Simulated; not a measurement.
## Gradients around a point defect in BaTiO3 with Sc replacing Ba

Defect: Sc replacing Ba, cell charge +1, 40 atoms; a supercell of BaTiO3 (cubic perovskite type, Pm-3m) built from a refined structure from the COD, with all atoms left at the host's positions.

Space group Pm-3m (No. 221); a = 8.0120 Å.

| site | Wyckoff | site symmetry | x | y | z |
| --- | --- | --- | --- | --- | --- |
| Sc | 1a | m-3m | 0.0000 | 0.0000 | 0.0000 |
| Ba2 | 3d | 4/mm.m | 0.0000 | 0.0000 | 0.5000 |
| Ba4 | 3c | 4/mm.m | 0.0000 | 0.5000 | 0.5000 |
| Ba8 | 1b | m-3m | 0.5000 | 0.5000 | 0.5000 |
| Ti | 8g | .3m | 0.7500 | 0.7500 | 0.7500 |
| O17 | 12i | m.m2 | 0.0000 | 0.7500 | 0.7500 |
| O21 | 12j | m.m2 | 0.5000 | 0.7500 | 0.7500 |

One atom of each set is listed.

Level of theory: DFT, PBE, plane waves and PAW, scalar-relativistic, 420 eV cutoff, Γ-centred 3×3×3 k-points, Fermi–Dirac smearing 0.01 eV, cell charge +1.

C_Q = eQV_zz/h, which is 24.18 MHz for Q = 1 b and V_zz = 10²¹ V/m²; η = (V_xx − V_yy)/V_zz.

Moments used: Q(45Sc) = -220.0 mb; Q(17O) = -25.58 mb; Q(47Ti) = 302.0 mb; Q(137Ba) = 236.0 mb.

The last gradient column comes from a run on the pure host: its own cell of 5 atoms at the same lattice, PBE, 8×8×8 k-points, atoms as given. Small differences can come from the two k-meshes.

Question: What gradients do the nuclei at and around the defect feel?

Answer: The run is not spin-polarised.

```
site  atoms alike  distance (Å)  V_zz (10²¹ V/m²)     η  C_Q (MHz)  V_zz (η) in the pure host
  Sc            1          0.00              0.00     –          0                    Ba 0.00
 O17           12          2.83             -2.86  0.07       1.77                2.60 (0.00)
  Ti            8          3.47              0.13  0.00      0.934                       0.00
 Ba2            3          4.01             -0.14  0.00     -0.787                       0.00
 O21           12          4.91              2.60  0.07      -1.61                2.60 (0.00)
 Ba4            3          5.67             -1.53  0.00      -8.74                       0.00
 Ba8            1          6.94              0.00     –          0                       0.00
```

Against the pure host, among the host's own atoms, the gradient tensor moves most on O17 at 2.83 Å, by 2.83 along its most changed direction (V_zz from 2.60 to -2.86, now along another axis); on Ba8, the farthest listed (6.94 Å), it moves by 0.00. On O17 the largest value lies along another axis than in the host, so the two V_zz can't be compared directly.

The impurity has 12 O at 2.83 Å.

The defect repeats with the cell of 40 atoms, so it feels its images. Ba2, O21, Ba4 and Ba8 lie about as near to a second image as to the first, so V_zz and η there (zeros too) aren't those beside a lone defect. This high-symmetry form of BaTiO3 is unstable when cold, to polar off-centring of Ti. The symmetry of the cell holds that distortion back, wholly or in part, and it would change the field gradients, the more the larger the distortion. A uniform background compensates the cell's charge. Without spin–orbit coupling (the program notes it for Ba) the gradients can shift by some per cent, and by up to a factor of two, as the program warns. The neighbours have not yet relaxed around the defect (largest force 0.89 eV/Å), and relaxing can change the values around it severalfold.

Run times: of two timed runs behind this (inputs of 5 to 40 atoms), the shorter needed 13 s of wall time and the longer 66 s, on one thread of Arm Neoverse N1 or Arm Neoverse V1. Launch command: `dft run input.yaml --threads 1 --pin off --max-ram 3072MiB --backend cpu --events-out ev --progress --plain --runs-dir out`. The machines were shared with other jobs. The program was a development build.
